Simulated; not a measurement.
**LuSe: one cell under several functionals**

Aim: hold the geometry of LuSe and change the functional (LDA, PBEsol, r²SCAN), with LAPW and PAW, to see how pressure and electronic structure move. Some runs scale the volume too.

Method: DFT, scalar-relativistic, functionals as named in each step.

### Step 1. The starting structure

Symmetry: Fm-3m, No. 225, cubic system. Conventional cell: a = 5.576 Å, b = 5.576 Å, c = 5.576 Å, α = 90.00°, β = 90.00°, γ = 90.00°. Lu (site symmetry m-3m) is surrounded by 6 Se at 2.79 Å. Se (site symmetry m-3m) has 6 Lu at 2.79 Å as nearest neighbours.

Coordinates:

```
Lu Se
1.0
     0.00000    2.78800    2.78800
     2.78800    0.00000    2.78800
     2.78800    2.78800    0.00000
Lu Se
1 1
Direct
  0.00000 0.00000 0.00000
  0.50000 0.50000 0.50000
```

Atoms are numbered in the order of the input: Lu1, Se2.

### Step 2. LDA, LAPW

Input file input.yaml:

```yaml
crystal:
  lattice:
    - [0.0, 2.788, 2.788]
    - [2.788, 0.0, 2.788]
    - [2.788, 2.788, 0.0]
  atoms:
    - { symbol: Lu, position: [0.0, 0.0, 0.0] }
    - { symbol: Se, position: [0.5, 0.5, 0.5] }
kpoints:
  mp_grid: { grid: [7, 7, 7] }
  band_path:
    path:
      - [0.0, 0.0, 0.0]
      - [0.5, 0.0, 0.5]
      - [0.625, 0.25, 0.625]
      - [0.375, 0.375, 0.75]
      - [0.0, 0.0, 0.0]
      - [0.5, 0.5, 0.5]
      - [0.5, 0.25, 0.75]
      - [0.5, 0.0, 0.5]
    npoints: 5
scf:
  occupations: { method: fermi_dirac, width: 0.03 }
hamiltonian:
  xc: lda
  pseudopotentials: { kind: all_electron, lapw: { basis_error: 0.0005 } }
output:
  forces: true
  stress: true
  eigenvalues: true
```

The log of the run, shortened:

```text
LAPW: plane waves up to 8.454 Å⁻¹, error target 5.0e-4 eV per atom; small_component_spin mean_spin; Se in spheres of 1.306 Å, 24 of its electrons in bands, Dirac shells []; Lu in spheres of 1.482 Å, 41 of its electrons in bands, Dirac shells []
[...]
Pseudopotentials: kind: all_electron
Pseudopotential: Lu, LAPW, valence charge 41, Koelling and Harmon's equation, gaussian nucleus
Pseudopotential: Se, LAPW, valence charge 24, Koelling and Harmon's equation, gaussian nucleus
Functional definition: SPW92
[...]
Crystal: 2 atoms, lattice volume = 43.342 Å³
Basis set: ecut = 272.31434478409784 eV, 459 PW (Γ), exchange–correlation at level 2
Bands: 39, of which v1, the nominal top of the filled ones, is band 33 counted from 1 (32 counted from 0)
Symmetry: 48 space group operations
Space group: Fm-3m (ITA 225), of the structure as read, at distance tolerance 3.5e-5 Å
k-points: 20 of 343
[...]
SCF iter   1: F=—  HF=-462047.255141 eV  |F-HF|=—  |Δ(HF+E_count)|=         —  Δρ=2.13e-2  dr2=3.90e-1  ethr=6.00e-4  ⟨swp⟩=2.2  Hψ=4731  notcnv=0
[...]
SCF iter   8: F=-462047.095754 eV  HF=-462047.095754 eV  |F-HF|=8.15e-10  |Δ(HF+E_count)|=   7.05e-8  Δρ=3.09e-6  dr2=2.59e-9  ethr=1.89e-10  ⟨swp⟩=3.0  Hψ=2383  notcnv=0
[...]
NSCF: frozen V_eff on 36 k-points
SCF converged after 8 iterations
Free energy (F): -462047.095754 eV
[...]
E sigma→0 (E₀):  -462047.093715 eV
Entropy (-TS):   -0.004078 eV (-2.039 meV/atom)
Fermi energy:    17.184143 eV
[...]
--- Forces (eV/Å), atoms counted from 1 ---
  atom   1  Lu     0.00000000    -0.00000000     0.00000000
  atom   2  Se    -0.00000000     0.00000000     0.00000000
[...]
--- Stress (GPa, compression-positive) ---
       -3.987489       0.000000      -0.000000
        0.000000      -3.987489       0.000000
       -0.000000       0.000000      -3.987489
  P = ⅓ Tr σ = -3.9875 GPa (-39.875 kbar)
--- Band table (eV; the first three rows and the last of 20) ---
[...]
```

It took 16 s on 1 thread, shared host.

Result: pressure -3.99 GPa; no gap.

### Step 3. LDA, PAW

input.yaml, as its differences from that of step 2:

```diff
@@ -25,3 +25,3 @@
   xc: lda
-  pseudopotentials: { kind: all_electron, lapw: { basis_error: 0.0005 } }
+  pseudopotentials: { kind: paw }
 output:
@@ -30 +30,2 @@
   eigenvalues: true
+  efg: { contact_densities: true }
```

The log of the run, shortened:

```text
Lu: output.efg is read without spin–orbit coupling, which moves field gradients at and beside such atoms by some per cent and up to a factor of two; PAW files take it under magnetization.noncollinear and magnetization.spin_orbit
[...]
Pseudopotentials: kind: paw
Pseudopotential: Lu, paw, valence charge 25, recommended cutoff 420 eV (normal)
Pseudopotential: Se, paw, valence charge 16, recommended cutoff 420 eV (normal)
[... 1 set-up line as earlier in the session ...]
[...]
Crystal: 2 atoms, lattice volume = 43.342 Å³
Basis set: ecut = 420 eV, 869 PW (Γ)
Bands: 25, of which v1, the nominal top of the filled ones, is band 21 counted from 1 (20 counted from 0)
[... 2 set-up lines as earlier in the session ...]
k-points: 20 of 343
[...]
Free energy (F): -19879.582027 eV
[...]
E sigma→0 (E₀):  -19879.579987 eV
Entropy (-TS):   -0.004079 eV (-2.040 meV/atom)
Fermi energy:    15.990325 eV
[...]
--- Forces (eV/Å), atoms counted from 1 ---
  atom   1  Lu    -0.00000000     0.00000000    -0.00000000
  atom   2  Se    -0.00000000     0.00000000     0.00000000
[...]
--- Stress (GPa, compression-positive) ---
       -3.993914      -0.000000      -0.000000
        0.000000      -3.993914       0.000000
        0.000000       0.000000      -3.993914
  P = ⅓ Tr σ = -3.9939 GPa (-39.939 kbar)
--- PAW observables at the nuclei: V_zz in 10²¹ V/m², potentials from the cell's mean, atoms counted from 1 ---
  atom   1  Lu V_zz =    +0.000000   η = 0.0000   by run symmetry: forbidden
            electrostatic potential = -13870.568023 V   contact ρ = 6938544.936293 e/Å³
  atom   2  Se V_zz =    -0.000000   η = 0.0000   by run symmetry: forbidden
            electrostatic potential = -4716.354122 V   contact ρ = 261612.098226 e/Å³
--- Band table (eV; the first three rows and the last of 20) ---
[... band rows left out ...]
[...]
```

Run time: 5.8 s. Hardware: 1 thread, shared host.

This run gives: pressure -3.99 GPa; no gap.

### Step 4. LDA, LAPW, volume × 1.04

Input file input.yaml:

```yaml
crystal:
  lattice:
    - [0.0, 2.8246884178, 2.8246884178]
    - [2.8246884178, 0.0, 2.8246884178]
    - [2.8246884178, 2.8246884178, 0.0]
  atoms:
    - { symbol: Lu, position: [0.0, 0.0, 0.0] }
    - { symbol: Se, position: [0.5, 0.5, 0.5] }
kpoints:
  mp_grid: { grid: [7, 7, 7] }
scf:
  occupations: { method: fermi_dirac, width: 0.03 }
hamiltonian:
  xc: lda
  pseudopotentials: { kind: all_electron, lapw: { basis_error: 0.0005 } }
output:
  forces: true
  stress: true
  eigenvalues: true
```

The log of the run, shortened:

```text
LAPW: plane waves up to 8.309 Å⁻¹, error target 5.0e-4 eV per atom; small_component_spin mean_spin; Se in spheres of 1.322 Å, 24 of its electrons in bands, Dirac shells []; Lu in spheres of 1.502 Å, 41 of its electrons in bands, Dirac shells []
[...]
[... 4 set-up lines as earlier in the session ...]
[...]
Crystal: 2 atoms, lattice volume = 45.076 Å³
Basis set: ecut = 263.026523952526 eV, 411 PW (Γ), exchange–correlation at level 2
Bands: 39, of which v1, the nominal top of the filled ones, is band 33 counted from 1 (32 counted from 0)
[... 1 set-up line as earlier in the session ...]
Space group: Fm-3m (ITA 225), of the structure as read, at distance tolerance 3.6e-5 Å
k-points: 20 of 343
[...]
SCF iter   1: F=—  HF=-462047.204604 eV  |F-HF|=—  |Δ(HF+E_count)|=         —  Δρ=2.13e-2  dr2=4.19e-1  ethr=6.44e-4  ⟨swp⟩=2.1  Hψ=4728  notcnv=0
[...]
SCF iter   8: F=-462047.037056 eV  HF=-462047.037056 eV  |F-HF|=4.66e-10  |Δ(HF+E_count)|=   1.77e-8  Δρ=4.00e-6  dr2=3.71e-9  ethr=2.21e-10  ⟨swp⟩=3.0  Hψ=2373  notcnv=0
[...]
SCF converged after 8 iterations
Free energy (F): -462047.037056 eV
[...]
E sigma→0 (E₀):  -462047.035194 eV
Entropy (-TS):   -0.003723 eV (-1.862 meV/atom)
Fermi energy:    16.473401 eV
[...]
--- Forces (eV/Å), atoms counted from 1 ---
  atom   1  Lu     0.00000000    -0.00000000    -0.00000000
  atom   2  Se    -0.00000000     0.00000000    -0.00000000
[...]
--- Stress (GPa, compression-positive) ---
       -6.805911       0.000000      -0.000000
        0.000000      -6.805911      -0.000000
       -0.000000      -0.000000      -6.805911
  P = ⅓ Tr σ = -6.8059 GPa (-68.059 kbar)
--- Band table (eV; the first three rows and the last of 20) ---
[...]
```

It took 10 s on 1 thread, shared host.

Read from it: pressure -6.81 GPa; no gap.

### Step 5. LDA, PAW, volume × 1.04

input.yaml, as its differences from that of step 4:

```diff
@@ -14,3 +14,3 @@
   xc: lda
-  pseudopotentials: { kind: all_electron, lapw: { basis_error: 0.0005 } }
+  pseudopotentials: { kind: paw }
 output:
@@ -19 +19,2 @@
   eigenvalues: true
+  efg: { contact_densities: true }
```

The log of the run, shortened:

```text
Lu: output.efg is read without spin–orbit coupling, which moves field gradients at and beside such atoms by some per cent and up to a factor of two; PAW files take it under magnetization.noncollinear and magnetization.spin_orbit
[...]
[... 4 set-up lines as earlier in the session ...]
[...]
Crystal: 2 atoms, lattice volume = 45.076 Å³
Basis set: ecut = 420 eV, 893 PW (Γ)
Bands: 25, of which v1, the nominal top of the filled ones, is band 21 counted from 1 (20 counted from 0)
[... 2 set-up lines as earlier in the session ...]
k-points: 20 of 343
[...]
Free energy (F): -19879.523293 eV
[...]
E sigma→0 (E₀):  -19879.521430 eV
Entropy (-TS):   -0.003725 eV (-1.862 meV/atom)
Fermi energy:    15.325690 eV
[...]
--- Forces (eV/Å), atoms counted from 1 ---
  atom   1  Lu    -0.00000000     0.00000000    -0.00000000
  atom   2  Se     0.00000000     0.00000000    -0.00000000
[...]
--- Stress (GPa, compression-positive) ---
       -6.813257       0.000000      -0.000000
        0.000000      -6.813257      -0.000000
       -0.000000       0.000000      -6.813257
  P = ⅓ Tr σ = -6.8133 GPa (-68.133 kbar)
--- PAW observables at the nuclei: V_zz in 10²¹ V/m², potentials from the cell's mean, atoms counted from 1 ---
  atom   1  Lu V_zz =    -0.000000   η = 0.0000   by run symmetry: forbidden
            electrostatic potential = -13869.752911 V   contact ρ = 6938542.829982 e/Å³
  atom   2  Se V_zz =    -0.000000   η = 0.0000   by run symmetry: forbidden
            electrostatic potential = -4715.645272 V   contact ρ = 261613.599319 e/Å³
--- Band table (eV; the first three rows and the last of 20) ---
[... band rows left out ...]
[...]
```

Wall time 4.7 s (1 thread, shared host).

Read from it: pressure -6.81 GPa; no gap.

### Step 6. PBEsol, LAPW

Input file input.yaml:

```yaml
crystal:
  lattice:
    - [0.0, 2.788, 2.788]
    - [2.788, 0.0, 2.788]
    - [2.788, 2.788, 0.0]
  atoms:
    - { symbol: Lu, position: [0.0, 0.0, 0.0] }
    - { symbol: Se, position: [0.5, 0.5, 0.5] }
kpoints:
  mp_grid: { grid: [7, 7, 7] }
  band_path:
    path:
      - [0.0, 0.0, 0.0]
      - [0.5, 0.0, 0.5]
      - [0.625, 0.25, 0.625]
      - [0.375, 0.375, 0.75]
      - [0.0, 0.0, 0.0]
      - [0.5, 0.5, 0.5]
      - [0.5, 0.25, 0.75]
      - [0.5, 0.0, 0.5]
    npoints: 5
scf:
  occupations: { method: fermi_dirac, width: 0.03 }
hamiltonian:
  xc: pbesol
  pseudopotentials: { kind: all_electron, lapw: { basis_error: 0.0005 } }
output:
  forces: true
  stress: true
  eigenvalues: true
```

The log of the run, shortened:

```text
LAPW: plane waves up to 8.455 Å⁻¹, error target 5.0e-4 eV per atom; small_component_spin mean_spin; Se in spheres of 1.306 Å, 24 of its electrons in bands, Dirac shells []; Lu in spheres of 1.482 Å, 41 of its electrons in bands, Dirac shells []
[...]
[... 3 set-up lines as earlier in the session ...]
Functional definition: PBEsol
[...]
Crystal: 2 atoms, lattice volume = 43.342 Å³
Basis set: ecut = 272.35804720914905 eV, 459 PW (Γ), exchange–correlation at level 2
Bands: 39, of which v1, the nominal top of the filled ones, is band 33 counted from 1 (32 counted from 0)
[... 2 set-up lines as earlier in the session ...]
k-points: 20 of 343
[...]
the basis was enlarged: its passes take 50.9 KiB over the memory plan, 1 of 1 planned eigensolver slots
[...]
SCF iter   8: F=-462206.184558 eV  HF=-462206.184558 eV  |F-HF|=1.28e-9  |Δ(HF+E_count)|=   1.25e-7  Δρ=2.74e-6  dr2=1.74e-9  ethr=1.91e-10  ⟨swp⟩=3.0  Hψ=2424  notcnv=0
[...]
NSCF: frozen V_eff on 36 k-points
SCF converged after 8 iterations
Free energy (F): -462206.184558 eV
[...]
E sigma→0 (E₀):  -462206.182629 eV
Entropy (-TS):   -0.003858 eV (-1.929 meV/atom)
Fermi energy:    17.379582 eV
[...]
--- Forces (eV/Å), atoms counted from 1 ---
  atom   1  Lu     0.00000000     0.00000000     0.00000000
  atom   2  Se    -0.00000000     0.00000000     0.00000000
[...]
--- Stress (GPa, compression-positive) ---
       -1.098523      -0.000000       0.000000
       -0.000000      -1.098523       0.000000
        0.000000       0.000000      -1.098523
  P = ⅓ Tr σ = -1.0985 GPa (-10.985 kbar)
--- Band table (eV; the first three rows and the last of 20) ---
[...]
```

Wall time 16 s (1 thread, shared host).

This run gives: pressure -1.10 GPa; no gap.

(Continued in part 2 of 2.)
